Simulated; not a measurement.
**Calculated Cl-35 nuclear quadrupole resonance for CaH4Cl2O2**

Cell: a computed structure from the Materials Project (it need not be an observed phase), taken as it stands.

```
Ca H Cl O
1.0
     5.89855    0.00000    0.00000
     0.00000    7.60072    0.00000
     0.00000    0.00000   12.12594
Ca H Cl O
4 16 8 8
Direct
  0.00000 0.78241 0.75000
  0.50000 0.71759 0.25000
  0.00000 0.21760 0.25000
  0.50000 0.28241 0.75000
  0.40129 0.71530 0.60328
  0.09871 0.78470 0.10328
  0.90129 0.78470 0.39672
  0.59871 0.71530 0.89672
  0.59871 0.28470 0.39672
  0.90129 0.21530 0.89672
  0.09871 0.21530 0.60328
  0.40129 0.28470 0.10328
  0.25472 0.85096 0.53551
  0.24528 0.64904 0.03551
  0.75472 0.64904 0.46449
  0.74528 0.85096 0.96449
  0.74528 0.14905 0.46449
  0.75472 0.35096 0.96449
  0.24528 0.35096 0.53551
  0.25472 0.14905 0.03551
  0.71896 0.55108 0.63514
  0.78104 0.94892 0.13514
  0.21896 0.94892 0.36486
  0.28104 0.55108 0.86486
  0.28104 0.44892 0.36486
  0.21896 0.05108 0.86486
  0.78104 0.05108 0.63514
  0.71896 0.44892 0.13514
  0.26198 0.78655 0.60552
  0.23802 0.71345 0.10552
  0.76198 0.71345 0.39448
  0.73802 0.78655 0.89448
  0.73802 0.21345 0.39448
  0.76198 0.28655 0.89448
  0.23802 0.28655 0.60552
  0.26198 0.21345 0.10552
```

Atom numbers follow the list; atoms alike are taken as one site, whose name carries the number of the first.

Method: Kohn–Sham DFT, LDA, plane waves and PAW, scalar-relativistic, 420 eV cutoff, Γ-centred 4×3×2 k-points, Fermi–Dirac smearing 0.02 eV.

Cl-35: I = 3/2, Q = -81.12 mb (year-2017 value). Static lattice, zero field.

Task: Predict the zero-field Cl-35 lines of each site.

Result: For I = 3/2 there is one line, ν = (|C_Q|/2)(1 + η²/3)^½.

```json
{"site": "Cl", "atoms": "21, 22, 23, 24, 25, 26, …", "V_zz (10²¹ V/m²)": "-3.28", "C_Q (MHz)": "6.43", "η": "0.25", "line frequencies (MHz)": "3.25"}
```

Task: And for ³⁷Cl (I = 3/2, Q = -63.93 mb) on Cl?

Result: C_Q scales with Q to 5.07 MHz, with lines at 2.56 MHz.

The largest force is 0.6 eV/Å, so the atoms aren't at the calculated equilibrium and relaxing them would move these values.

The run behind this (36 atoms in its input) took 2.7 min (wall time) on one thread of Arm Neoverse N1. Launch command: `dft run input.yaml --threads 1 --pin off --max-ram 2560MiB --backend cpu --events-out ev --progress --plain --runs-dir out`. The host was shared, and the program was a development build.
